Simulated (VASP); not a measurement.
A run of VASP 6.6.1:

File INCAR:

```
SYSTEM = HfS2
  ALGO = Normal
  EDIFF = 1E-6
  ENCUT = 520
  GGA = PE
  ISIF = 2
  ISMEAR = 0
  LASPH = .TRUE.
  LCHARG = .FALSE.
  LREAL = .FALSE.
  LWAVE = .FALSE.
  NBANDS = 18
  NELM = 60
  PREC = Accurate
  SIGMA = 0.012
```

Contents of KPOINTS:

```
k-points
0
G
  8 8 5
  0 0 0
```

Contents of POSCAR:

```
HfS2
1.0
    3.6396641800      0.0000000000      0.0000000000
   -1.8198320900      3.1520416411      0.0000000000
    0.0000000000      0.0000000000      6.0555624700
Hf S
1 2
Direct
    0.0000000000      0.0000000000      0.0000000000
    0.3333333333      0.6666666667      0.2360479500
    0.6666666667      0.3333333333      0.7639520500
```

Potentials or basis: VASP PAW PBE potentials, release 64 (Hf_pv, S).

The run is started by

```sh
$ cat potpaw_PBE.64/Hf_pv/POTCAR potpaw_PBE.64/S/POTCAR > POTCAR
$ mpirun -np 1 vasp_std > vasp.out
```

Hardware: 1 thread of Intel(R) Xeon(R) Platinum 8488C (Sapphire Rapids) (shared host).

**Question.** Estimate the wall time of this run.

**Answer.** It took 39 s on 1 thread of Intel(R) Xeon(R) Platinum 8488C (Sapphire Rapids), with other jobs on the host, peak memory 0.21 GiB. Counts: scf iterations 14, k points 40.
